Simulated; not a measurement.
## SiO2 under pressure

Computed with DFT PBE, scalar-relativistic, plane waves, PAW. Run with 420 eV cutoff, 4×6×6 k-mesh, Gaussian smearing of 0.02 eV, no spin polarisation.

The relaxed crystal:

```xyz
12
Lattice="8.3927 0.0000 0.0000 0.0000 4.4459 2.5269 0.0000 -4.4459 2.5269" Properties=species:S:1:pos:R:3 pbc="T T T"
Si    7.8671    1.4662    2.5498
Si    3.6708   -1.4662    2.5498
Si    4.7220    1.4662    2.5498
Si    0.5256   -1.4662    2.5498
O     0.0000    0.0000    3.0198
O     4.5277   -1.9357    1.2520
O     2.0982   -1.4100    2.1476
O     3.8650    1.9357    1.2520
O     6.2945    1.4100    2.1476
O     0.3314    1.9357    1.2520
O     4.1964    0.0000    3.0198
O     8.0614   -1.9357    1.2520
```

Cell and atoms are relaxed at each pressure within the symmetry of the start, at zero temperature, so transitions that lower the symmetry aren't seen. The k-mesh given is that at zero pressure and may differ at others. a, b and c are the lengths of the cell vectors above. Gaps are Kohn–Sham gaps over the whole zone.

```tsv
P (GPa)	V (Å³/atom)	V/V0	a (Å)	b (Å)	c (Å)
-2	17.09	1.088	8.601	5.251	5.251
0	15.71	1.000	8.393	5.114	5.114
2	14.66	0.933	8.237	5.003	5.003
5	13.47	0.857	8.064	4.869	4.869
10	12.22	0.777	7.882	4.727	4.727
20	10.80	0.687	7.668	4.579	4.579
```

**Question.** What bulk modulus and pressure derivative fit these points?

**Answer.** A third-order Birch–Murnaghan fit gives B0 = 24 GPa and B0' = 4.1.

**Question.** Which cell vector or vectors give way most up to 20 GPa?

**Answer.** b and c: the changes are a -8.6 %, b -10.5 %, c -10.5 %.

**Question.** What does pressure do to the gap?

**Answer.** The gaps are 5.38 eV at -2 GPa, 5.62 eV at 0 GPa, 5.81 eV at 2 GPa, 6.02 eV at 5 GPa, 6.21 eV at 10 GPa, 6.19 eV at 20 GPa.

This form isn't the usual stable structure of the compound.

Run times: 12 of the runs behind this (inputs of 12 atoms) took 42 s to 3.2 min of wall time each (median 81 s), on 2 threads of Arm Neoverse V1 or Arm Neoverse V2. Among them: PBE cell relaxation, 3.2 min. Launch command: `dft run input.yaml --threads 2 --pin off --max-ram 5120MiB --backend cpu --events-out ev --progress --plain --runs-dir out`. The hosts were shared, and the program was a development build.
